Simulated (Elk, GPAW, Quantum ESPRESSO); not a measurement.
One calculation of ZnSe, 3 ways

```xyz
2
Lattice="0.0000 2.8338 2.8338 2.8338 0.0000 2.8338 2.8338 2.8338 0.0000" Properties=species:S:1:pos:R:3 pbc="T T T"
Se    4.2507    4.2507    4.2507
Zn    0.0000    0.0000    0.0000
```

Alike in all runs: task single point; functional PBE; k mesh 8 × 8 × 8; occupations fermi-dirac, width 0.05 eV; no spin polarisation; no spin-orbit coupling. Pressure is positive in compression and, in plane waves, holds the error of the finite cutoff.

```csv
program and potentials,plane-wave cutoff (eV),notes,band gap (eV),pressure (GPa)
"GPAW, GPAW PAW data sets (gpaw-data 1.2.1)",600,9 valence electrons an atom on average,1.30,2.09
"Quantum ESPRESSO, SSSP 1.3 efficiency PBE",748,13 valence electrons an atom on average,?,?
"Elk, all-electron APW+lo",-,-,1.28,-
```

Question: Estimate from the other rows what the run with Quantum ESPRESSO, SSSP 1.3 efficiency PBE gave.

Answer: Band gap 1.28 eV; pressure 2.16 GPa. The other rows, which needn't bracket it: band gap 1.28 to 1.30; pressure 2.09.

Run times: 3 timed runs behind this (inputs of 2 atoms) took 17 to 78 s of wall time each, on 1 to 4 threads of various Arm Neoverse and Intel Xeon processors. The hosts were shared with other jobs. Quantum ESPRESSO was version 7.5.
